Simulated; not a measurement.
**Debugging a calculation of Sc2Al**

The input below was meant for crystalline Sc2Al, with PBEsol, plane waves and PAW.

```yaml
crystal:
  lattice:
    - [4.8926114005, 0.0, 0.0]
    - [-2.4463057002, 4.2371257637, 0.0]
    - [0.0, 0.0, 6.16142057]
  atoms:
    - { symbol: Sc, position: [0.0, 0.0, 0.0] }
    - { symbol: Sc, position: [0.0, 0.0, 0.5] }
    - { symbol: Sc, position: [0.3333333333, 0.6666666667, 0.75] }
    - { symbol: Sc, position: [0.6666666667, 0.3333333333, 0.25] }
    - { symbol: Al, position: [0.3333333333, 0.6666666667, 0.25] }
    - { symbol: Al, position: [0.6666666667, 0.3333333333, 0.75] }
basis:
  ecutwfc: 90
kpoints:
  mp_grid: { grid: [12, 12, 6] }
hamiltonian:
  xc: pbesol
scf:
  occupations: { method: gaussian, width: 0.1 }
  max_iter: 62
output:
  forces: true
  stress: true
  eigenvalues: true
```

Command:

```bash
dft run input.yaml --threads 1 --pin off --max-ram 2560MiB --backend cpu --events-out ev --progress --plain --runs-dir out
```

From the log (HF is the Harris–Foulkes energy, dr2 the density residual in eV):

```text
Warning: basis.ecutwfc = 90 eV is below the records' recommended 420 eV, and the density's cutoff is lower with it unless basis.ecutrho_ratio is high enough to keep the records' density cutoff: compare with a run at a higher cutoff
Pseudopotential: Sc, paw, valence charge 11, recommended cutoff 420 eV (normal)
Pseudopotential: Al, paw, valence charge 3, recommended cutoff 420 eV (normal)
Crystal: 6 atoms, lattice volume = 127.730 Å³
Basis set: ecut = 90 eV, 237 PW (Γ), exchange–correlation on 32×32×40 points (8 copies of the dense FFT grid, shifted against one another)
Bands: 31, of which v1, the nominal top of the filled ones, is band 25 counted from 1 (24 counted from 0)
Symmetry: 24 space group operations
Space group: P63/mmc (ITA 194), of the structure as read, at distance tolerance 5.0e-5 Å
k-points: 76 of 864
PAW frozen core: Sc, regenerated for the run's functional, and the local potential with it (the file was generated under x = pbe(κ = 0.804, μ = 0.2195), c = pbe(β = 0.0667))
PAW frozen core: Al, regenerated for the run's functional, and the local potential with it (the file was generated under x = pbe(κ = 0.804, μ = 0.2195), c = pbe(β = 0.0667))
Initial density: superposition of atomic densities, corrected by the library's trained network
SCF iter   1: HF=-9249.088811 eV  Δρ=3.73e-1  dr2=1.31e2
SCF iter   2: HF=-9188.258274 eV  Δρ=2.15e-1  dr2=4.58e1
SCF iter   3: HF=-9156.457184 eV  Δρ=1.89e-2  dr2=4.99e-1
SCF iter   4: HF=-9156.492783 eV  Δρ=3.80e-3  dr2=3.78e-2
   ...
SCF iter   7: HF=-9156.472887 eV  Δρ=9.93e-5  dr2=1.94e-5
SCF iter   8: HF=-9156.472883 eV  Δρ=2.93e-5  dr2=1.14e-6
SCF iter   9: F=-9156.472883 eV  HF=-9156.472883 eV  Δρ=5.32e-6  dr2=6.10e-8
SCF 1 converged in 9 iterations: F = -9156.472883 eV  dr2 = 6.10e-8
SCF converged after 9 iterations
Free energy (F): -9156.472883 eV
E sigma→0 (E₀):  -9156.448898 eV
Entropy (-TS):   -0.047970 eV (-7.995 meV/atom)
Fermi energy:    10.843066 eV
--- Forces (eV/Å), atoms counted from 1 ---
  atom   1  Sc     0.00000000     0.00000000     0.00000000
  atom   2  Sc     0.00000000     0.00000000     0.00000000
  atom   3  Sc    -0.00000000     0.00000000     0.00000000
  atom   4  Sc     0.00000000    -0.00000000    -0.00000000
  atom   5  Al     0.00000000    -0.00000000     0.00000000
  atom   6  Al    -0.00000000     0.00000000    -0.00000000
--- Stress (GPa, compression-positive) ---
       -9.619515       0.000000       0.000000
        0.000000      -9.619515       0.000000
        0.000000       0.000000       1.724492
  P = ⅓ Tr σ = -5.8382 GPa (-58.382 kbar)
```

Task: Which fault does the input hold?
A. Two atoms' positions swapped
B. A Hubbard U on a species that isn't in the cell
C. No spin polarisation on a magnet
D. Too few SCF iterations allowed
E. A cutoff far under the potentials' need

Result: E. The plane waves can't represent the pseudo-wavefunctions. The cure is the recommended cutoff.

Fix (which also takes the iteration limit of the reference run):

```diff
 basis:
-  ecutwfc: 90
+  ecutwfc: 420
 scf:
-  max_iter: 62
```

Result of the mended run: a pressure of -2.06 GPa, no gap. The faulty run's energy lay 56.70 eV per atom higher.

Time of the mended run: 19 s on 1 thread of Intel(R) Xeon(R) Platinum 8259CL CPU @ 2.50GHz (Skylake/Cascade Lake), with other jobs on the host, peak memory 0.54 GiB.